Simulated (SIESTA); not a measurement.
TiSi: equation of state with LDA

The system is TiSi.

```
Ti Si
1.0
     3.79895    0.00000    0.00000
     0.00000    1.80670    2.13948
     0.00000   -1.80670    2.13948
Ti Si
1 1
Cartesian
  0.0000 0.0000 0.1919
  1.8995 0.0000 2.3819
```

The cell comes from a database or a generator and needn't be the stable form of this composition.

```yaml
Program: SIESTA 5.4.2
Task: equation of state
Functional: LDA
Potentials_or_basis: PseudoDojo 0.4 standard (LDA files)
Basis: DZP (energy shift 0.003 Ry; two zetas on semicore shells)
Grid_cutoff: 800 Ry
Energy_shift: 0.003 Ry
k_mesh: 7 × 10 × 10
Occupations: fermi-dirac, width 0.05 eV
Spin: no spin polarisation
```

| Item | Value |
| --- | --- |
| Equilibrium volume | 13.90 Å³/atom |
| Bulk modulus at fixed shape and positions | 154 GPa |
| Pressure derivative of the bulk modulus | 4.1 |

Energy against volume, from the lowest point:
| volume (Å³/atom) | energy (meV/atom) |
| --- | --- |
| 13.803 | 0.00 |
| 14.097 | 1.01 |
| 14.391 | 7.56 |
| 14.684 | 19.09 |
| 14.978 | 35.12 |
| 15.272 | 55.17 |
| 15.566 | 78.83 |

All runs of the series together: 9.7 min on 1 thread of Arm Neoverse V2 (shared host).

Caveat: the cell was scaled at fixed shape and fractional positions, which overstates the stiffness of a crystal with free parameters, most of all of layers and chains; the basis of atomic orbitals isn't converged, which shifts pressures, moduli and gaps.
